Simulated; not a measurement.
**YbHO₂, single run**

The input file (plane waves):

```yaml
crystal:
  lattice:
    - [5.903671, 0.0, 0.0]
    - [0.0, 3.600535, 0.0]
    - [-1.419395, 0.0, 4.053147]
  atoms:
    - { symbol: O, position: [0.571, 0.75, 0.755] }
    - { symbol: O, position: [0.429, 0.25, 0.245] }
    - { symbol: Yb, position: [0.1918, 0.75, 0.331] }
    - { symbol: Yb, position: [0.8082, 0.25, 0.669] }
    - { symbol: O, position: [0.058, 0.75, 0.771] }
    - { symbol: O, position: [0.942, 0.25, 0.229] }
    - { symbol: H, position: [0.582, 0.75, 0.988] }
    - { symbol: H, position: [0.418, 0.25, 0.012] }
  symmetry: { tolerance: 0.0003 }
kpoints:
  mp_grid: { grid: [3, 5, 5], shift: [0, 0, 0] }
magnetization:
  spin_polarized: false
scf:
  occupations: { method: tetrahedron_uncorrected }
hamiltonian:
  pseudopotentials: { kind: paw }
  xc: pbe
basis:
  ecutwfc: 420
output:
  forces: true
  stress: true
  eigenvalues: true
```

The command:

```bash
dft run input.yaml --threads 1 --pin off --max-ram 2560MiB --backend cpu --events-out ev --progress --plain --runs-dir out
```

Origin of the cell: a database entry, scaled a little.

Output (shortened):

```
band count auto-derived: 46 (N_el = 74.0; filled up to band 37; 45 by the electrons, moments and atoms)
Pseudopotentials: kind: paw
Pseudopotential: O, paw, valence charge 6, recommended cutoff 420 eV (normal), O.paw
Pseudopotential: Yb, paw, valence charge 24, recommended cutoff 420 eV (normal), Yb.paw
Pseudopotential: H, paw, valence charge 1, recommended cutoff 420 eV (normal), H.paw
Functional definition: PBE
  exchange = pbe_x(kappa = kappa, mu = beta*pi^2/3)
  correlation = pbe_c(beta = beta)
Crystal: 8 atoms, lattice volume = 86.155 Å³
Basis set: ecut = 420 eV, 1673 PW (Γ), exchange–correlation on 80×50×60 points (8 copies of the dense FFT grid, shifted against one another)
Bands: 46, of which v1, the nominal top of the filled ones, is band 37 counted from 1 (36 counted from 0)
Symmetry: 4 space group operations
[… 8 lines left out …]
Initial density: superposition of atomic densities (chi_scale 0.1, normalization cell, long waves kept (reshape's long-wave potential 0.18 eV rms))
Functional: x = pbe(κ = 0.804, μ = 0.219515), c = pbe(β = 0.066725)
SCF iter   1: F=—  HF=-29903.525440 eV  Δρ=1.43e-1  dr2=1.89e1
SCF iter   2: F=—  HF=-29901.862529 eV  Δρ=1.41e-1  dr2=1.43e1  defer=86
SCF iter   3: F=—  HF=-29900.122365 eV  Δρ=7.83e-2  dr2=5.17e0  defer=63
SCF iter   4: F=—  HF=-29899.735475 eV  Δρ=5.72e-2  dr2=2.36e0  defer=69
SCF iter   5: F=—  HF=-29899.251088 eV  Δρ=2.88e-2  dr2=5.29e-1  defer=68
SCF iter   6: F=—  HF=-29899.216419 eV  Δρ=1.80e-2  dr2=2.44e-1  defer=71
SCF iter   7: F=—  HF=-29899.196894 eV  Δρ=1.55e-2  dr2=1.40e-1  defer=64
SCF iter   8: F=—  HF=-29899.171438 eV  Δρ=1.10e-2  dr2=1.23e-1  defer=64
SCF iter   9: F=—  HF=-29899.174539 eV  Δρ=8.86e-3  dr2=6.69e-2  defer=64
SCF iter  10: F=—  HF=-29899.166763 eV  Δρ=4.39e-3  dr2=1.83e-2  defer=64
[… 3 lines left out …]
SCF iter  14: F=—  HF=-29899.166353 eV  Δρ=6.37e-4  dr2=4.03e-4  defer=64
SCF iter  15: F=—  HF=-29899.166305 eV  Δρ=4.81e-4  dr2=2.13e-4  defer=64
SCF iter  16: F=—  HF=-29899.166275 eV  Δρ=3.40e-4  dr2=9.40e-5  defer=64
SCF iter  17: F=—  HF=-29899.166420 eV  Δρ=2.40e-4  dr2=3.78e-5  defer=64
SCF iter  18: F=—  HF=-29899.166322 eV  Δρ=1.38e-4  dr2=2.28e-5  defer=64
SCF iter  19: F=—  HF=-29899.166323 eV  Δρ=1.09e-4  dr2=1.27e-5  defer=64
SCF iter  20: F=—  HF=-29899.166358 eV  Δρ=7.08e-5  dr2=2.06e-6  defer=64
SCF iter  21: F=—  HF=-29899.166342 eV  Δρ=4.87e-5  dr2=1.11e-6  defer=64
SCF iter  22: F=—  HF=-29899.166346 eV  Δρ=2.31e-5  dr2=4.19e-7  defer=64
SCF iter  23: F=-29899.166349 eV  HF=-29899.166349 eV  Δρ=1.09e-5  dr2=8.91e-8
SCF 1 converged in 23 iterations: F = -29899.166349 eV  dr2 = 8.91e-8
SCF converged after 23 iterations
Free energy (F): -29899.166349 eV
Harris-Foulkes:  -29899.166349 eV  (|F-HF|=8.87e-8)
Internal energy: -29899.150545 eV  (E = F + TS)
E sigma→0 (E₀):  -29899.166349 eV
Entropy (-TS):   -0.015804 eV (-1.976 meV/atom)
Fermi energy:    10.172091 eV
--- Per-component energies (eV) ---
  E_band       = 56.001154
  E_kinetic    = 1466.413575
  E_local      = -13371.247621  (includes V_loc(G=0)·N_el)
  E_nonlocal   = 1221.309251
  E_hartree    = 5703.408131
  E_xc         = -655.293538
  E_vxc        = -826.911090  (∫ρ·V_xc dr)
  E_paw        = -15298.022422  (= ΣΔE_a)
  E_vpaw       = 159.624119  (= ΣTr[D̂ρ^β])
  E_aug_tail   = 0.007345  (compensation charges beyond the density's cutoff)
  E_ewald      = -8965.725266
  E_smearing   = -0.015804  (= −TS)
  Σ components = -29899.166349   (vs F -29899.166349, Δ=0.00e0)
--- Forces (eV/Å), atoms counted from 1 ---
  atom   1  O     -0.343265     0.000000     0.313000
  atom   2  O      0.343265    -0.000000    -0.313000
  atom   3  Yb    -0.345198     0.000000    -0.110136
  atom   4  Yb     0.345198    -0.000000     0.110136
  atom   5  O      0.096663    -0.000000    -0.139258
  atom   6  O     -0.096663     0.000000     0.139258
  atom   7  H      0.177616    -0.000000    -0.456817
  atom   8  H     -0.177616     0.000000     0.456817
  max |Σ_I F_I| component: 2.78e-17 eV/Å
--- Stress (GPa, compression-positive) ---
        1.241100      -0.000000       0.833197
       -0.000000       0.822054       0.000000
        0.833219       0.000000      -1.077092
  P = ⅓ Tr σ = 0.3287 GPa (3.287 kbar)
```

Caveats: f shells without a U or exact exchange are poorly placed; no spin polarisation, so a magnetic state may lie lower; no spin-orbit coupling, though heavy elements are present; the k mesh is coarse if the cell is a metal.

Time: 8.3 s of wall time on 1 CPU thread(s) of a shared host, from the program's own first density.
